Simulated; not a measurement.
# TaS2 (P-3m1): settings compared, part 2 of 2

The steps go on from the part before.

### Step 5. Single point, SVWN5, 18.60 Å³/atom (volume scaled by 0.98)

File input.yaml:

```yaml
crystal:
  lattice:
    - [3.3275161011, 0.0, 0.0]
    - [-1.6637580505, 2.8817134751, 0.0]
    - [0.0, 0.0, 5.8206699559]
  atoms:
    - { symbol: Ta, position: [0.0, 0.0, 0.0] }
    - { symbol: S, position: [0.6666666667, 0.3333333333, 0.75] }
    - { symbol: S, position: [0.3333333333, 0.6666666667, 0.25] }
hamiltonian:
  xc: { exchange: slater, correlation: vwn5 }
  pseudopotentials: { kind: paw }
kpoints:
  mp_grid: { grid: [9, 9, 5] }
scf:
  occupations: { method: fermi_dirac, width: 0.05 }
output:
  forces: true
  stress: true
  eigenvalues: true
  write_density: true
  write_potential: true
  elf: true
  volumetric_format: npy
```

Launch:

```
> dft run input.yaml --threads 2 --pin off --max-ram 5120MiB --backend cpu --events-out ev --progress --plain --runs-dir out
```

Wall time 1.8 s (2 threads of Arm Neoverse V1, shared host); peak memory 0.34 GiB.

The run converged. Its results:

- Free energy: -11426.0604 eV
- Pressure: 4.4 GPa
- Largest force: 1.122 eV/Å
- Band gap on the k mesh: none (metal or under the smearing width)

Caveat: the PAW data sets come from PBE, with cores solved anew for the run's functional, which leaves a small shift of forces and pressure; forces of over 1 eV/Å show positions far from the minimum, so gaps and moduli don't describe the material at rest.

### Step 6. Single point, SVWN5, 18.98 Å³/atom

Changes to input.yaml since step 5:

```diff
@@ -2,5 +2,5 @@
   lattice:
-    - [3.3275161011, 0.0, 0.0]
-    - [-1.6637580505, 2.8817134751, 0.0]
-    - [0.0, 0.0, 5.8206699559]
+    - [3.35, 0.0, 0.0]
+    - [-1.675, 2.9011851027, 0.0]
+    - [0.0, 0.0, 5.86]
   atoms:
@@ -20,5 +20 @@
   eigenvalues: true
-  write_density: true
-  write_potential: true
-  elf: true
-  volumetric_format: npy
```

Potentials or basis: built-in PAW.

Launch:

```
> dft run input.yaml --threads 2 --pin off --max-ram 5120MiB --backend cpu --events-out ev --progress --plain --runs-dir out
```

Run time: 1.4 s. Hardware: 2 threads of Arm Neoverse V1, shared host; peak memory 0.33 GiB.

The run converged. Its results:

```
Free energy            : -11426.0807 eV
Pressure               : 1.4 GPa
Largest force          : 0.770 eV/Å
Band gap on the k mesh : none (metal or under the smearing width)
```

Caveat: the PAW data sets come from PBE, with cores solved anew for the run's functional, which leaves a small shift of forces and pressure.

### Step 7. Single point, SVWN5, 19.36 Å³/atom (volume scaled by 1.02)

Changes to input.yaml since step 6:

```diff
@@ -2,5 +2,5 @@
   lattice:
-    - [3.35, 0.0, 0.0]
-    - [-1.675, 2.9011851027, 0.0]
-    - [0.0, 0.0, 5.86]
+    - [3.372186077, 0.0, 0.0]
+    - [-1.6860930385, 2.920398809, 0.0]
+    - [0.0, 0.0, 5.898809078]
   atoms:
@@ -20 +20,5 @@
   eigenvalues: true
+  write_density: true
+  write_potential: true
+  elf: true
+  volumetric_format: npy
```

Launch:

```
> dft run input.yaml --threads 2 --pin off --max-ram 5120MiB --backend cpu --events-out ev --progress --plain --runs-dir out
```

It took 1.8 s on 2 threads of Arm Neoverse V1, shared host; peak memory 0.34 GiB.

The run converged. Its results:

```
Free energy            : -11426.0804 eV
Pressure               : -1.4 GPa
Largest force          : 0.442 eV/Å
Band gap on the k mesh : none (metal or under the smearing width)
```

Caveat: the PAW data sets come from PBE, with cores solved anew for the run's functional, which leaves a small shift of forces and pressure.

### Step 8. Single point, SVWN5, 19.74 Å³/atom (volume scaled by 1.04)

Changes to input.yaml since step 7:

```diff
@@ -2,5 +2,5 @@
   lattice:
-    - [3.372186077, 0.0, 0.0]
-    - [-1.6860930385, 2.920398809, 0.0]
-    - [0.0, 0.0, 5.898809078]
+    - [3.3940840028, 0.0, 0.0]
+    - [-1.6970420014, 2.939362969, 0.0]
+    - [0.0, 0.0, 5.9371141064]
   atoms:
@@ -20,5 +20 @@
   eigenvalues: true
-  write_density: true
-  write_potential: true
-  elf: true
-  volumetric_format: npy
```

Launch:

```
> dft run input.yaml --threads 2 --pin off --max-ram 5120MiB --backend cpu --events-out ev --progress --plain --runs-dir out
```

Run time: 1.4 s. Hardware: 2 threads of Arm Neoverse V1, shared host; peak memory 0.33 GiB.

Results (log left out):

```yaml
Free_energy: -11426.0615 eV
Pressure: -3.9 GPa
Largest_force: 0.137 eV/Å
Band_gap_on_the_k_mesh: none (metal or under the smearing width)
```

Caveat: the PAW data sets come from PBE, with cores solved anew for the run's functional, which leaves a small shift of forces and pressure.

### Step 9. Single point, SVWN5, 20.12 Å³/atom (volume scaled by 1.06)

Changes to input.yaml since step 8:

```diff
@@ -2,5 +2,5 @@
   lattice:
-    - [3.3940840028, 0.0, 0.0]
-    - [-1.6970420014, 2.939362969, 0.0]
-    - [0.0, 0.0, 5.9371141064]
+    - [3.4157029551, 0.0, 0.0]
+    - [-1.7078514776, 2.9580855309, 0.0]
+    - [0.0, 0.0, 5.9749311394]
   atoms:
```

Potentials or basis: built-in PAW.

Launch:

```
> dft run input.yaml --threads 2 --pin off --max-ram 5120MiB --backend cpu --events-out ev --progress --plain --runs-dir out
```

Run time: 1.4 s. Hardware: 2 threads of Arm Neoverse V1, shared host; peak memory 0.33 GiB.

Results (log left out):

| Quantity | Value |
| --- | --- |
| Free energy | -11426.0258 eV |
| Pressure | -6.1 GPa |
| Largest force | 0.148 eV/Å |
| Band gap on the k mesh | none (metal or under the smearing width) |

Caveat: the PAW data sets come from PBE, with cores solved anew for the run's functional, which leaves a small shift of forces and pressure.

### Step 10. Equation of state, SVWN5

Potentials or basis: built-in PAW.

No new run: the results of the series are fitted here.

Results:

```
Equilibrium volume                        : 19.17 Å³/atom
Bulk modulus at fixed shape and positions : 139 GPa
Pressure derivative of the bulk modulus   : 4.2
```

Energy against volume, from the lowest point:
| volume (Å³/atom) | energy (meV/atom) |
| --- | --- |
| 17.845 | 43.99 |
| 18.225 | 21.16 |
| 18.605 | 6.77 |
| 18.984 | 0.00 |
| 19.364 | 0.10 |
| 19.744 | 6.41 |
| 20.123 | 18.31 |

Caveat: the cell was scaled at fixed shape and fractional positions, which overstates the stiffness of a crystal with free parameters, most of all of layers and chains. Spin-orbit coupling is left out, which matters for the levels of Ta.

### Step 11. Band structure, PBE

File input.yaml:

```yaml
crystal:
  lattice:
    - [3.35, 0.0, 0.0]
    - [-1.675, 2.9011851027, 0.0]
    - [0.0, 0.0, 5.86]
  atoms:
    - { symbol: Ta, position: [0.0, 0.0, 0.0] }
    - { symbol: S, position: [0.6666666667, 0.3333333333, 0.75] }
    - { symbol: S, position: [0.3333333333, 0.6666666667, 0.25] }
hamiltonian:
  xc: pbe
  pseudopotentials: { kind: nc }
kpoints:
  mp_grid: { grid: [9, 9, 5] }
  band_path:
    path:
      - [[0.0, 0.0, 0.0], [0.5, 0.0, 0.0], [0.3333333333, 0.3333333333, 0.0], [0.0, 0.0, 0.0], [0.0, 0.0, 0.5], [0.5, 0.0, 0.5], [0.3333333333, 0.3333333333, 0.5], [0.0, 0.0, 0.5]]
      - [[0.5, 0.0, 0.5], [0.5, 0.0, 0.0]]
      - [[0.3333333333, 0.3333333333, 0.0], [0.3333333333, 0.3333333333, 0.5]]
    npoints: 14
scf:
  occupations: { method: fermi_dirac, width: 0.05 }
  n_extra_bands: 7
output:
  forces: true
  stress: true
  eigenvalues: true
  fatbands: false
```

Potentials or basis: NC with PseudoDojo standard (PBE files).

Launch:

```
> dft run input.yaml --threads 2 --pin off --max-ram 5120MiB --backend cpu --events-out ev --progress --plain --runs-dir out
```

Run time: 13 s. Hardware: 2 threads of Arm Neoverse V1, shared host; peak memory 0.57 GiB.

It converged, with:

* Free energy: -8668.7830 eV
* Pressure: 9.1 GPa
* Largest force: 1.223 eV/Å
* Band gap on the k mesh: none (metal or under the smearing width)

Forces on the atoms (eV/Å):
```
Ta   0.000  0.000  0.000
S    0.000  0.000 -1.223
S    0.000  0.000  1.223
```

Stress tensor (GPa, compression positive):
```
 7.51  0.00  0.00
 0.00  7.51  0.00
 0.00  0.00 12.27
```

Levels at the corners of the path, in eV from the Fermi level:
```tsv
point	band 17	band 18	band 19	band 20	band 21	band 22
Γ	-1.35	-0.80	-0.80	0.03	0.03	0.28
M	-4.11	-3.46	-2.27	-0.81	2.46	3.01
K	-3.81	-3.81	-3.20	1.17	2.14	2.14
Γ	-1.35	-0.80	-0.80	0.03	0.03	0.28
A	-3.56	-0.94	-0.94	0.00	0.00	1.24
L	-4.24	-2.25	-1.99	-1.24	2.45	3.00
H	-3.79	-3.56	-3.56	1.25	1.47	1.47
A	-3.56	-0.94	-0.94	0.00	0.00	1.24
L	-4.24	-2.25	-1.99	-1.24	2.45	3.00
M	-4.11	-3.46	-2.27	-0.81	2.46	3.01
K	-3.81	-3.81	-3.20	1.17	2.14	2.14
H	-3.79	-3.56	-3.56	1.25	1.47	1.47
```

Caveat: spin-orbit coupling is left out, which moves the levels of the heavy elements; this functional lacks dispersion, which binds the layers, so the pressure and a relaxed spacing across them are unreliable; forces of over 1 eV/Å show positions far from the minimum, so gaps and moduli don't describe the material at rest.

### Step 12. Summary

```tsv
task	level	potentials or basis	cutoff (eV)	points for each segment of the path	gap on the mesh (eV)	pressure (GPa)	largest force (eV/Å)
density of states	r2SCAN	built-in PAW	500	-	none	7.8	1.00
equation of state	SVWN5	built-in PAW	420	-	-	-	-
band structure	PBE	NC with PseudoDojo standard (PBE files)	1000	14	none	9.1	1.22
```

Alike in all rows: no spin polarisation; cell as given; k mesh 9 × 9 × 5; smearing fermi-dirac 0.05 eV.

Caveats: forces of over 1 eV/Å show positions far from the minimum, so gaps and moduli don't describe the material at rest (some runs); the PAW data sets come from PBE, with cores solved anew for the run's functional, which leaves a small shift of forces and pressure (some runs); the cell was scaled at fixed shape and fractional positions, which overstates the stiffness of a crystal with free parameters, most of all of layers and chains (some runs); spin-orbit coupling is left out, which moves the levels of the heavy elements (some runs); this functional lacks dispersion, which binds the layers, so the pressure and a relaxed spacing across them are unreliable (some runs).

Absolute energies hang on the potentials; compare differences alone.
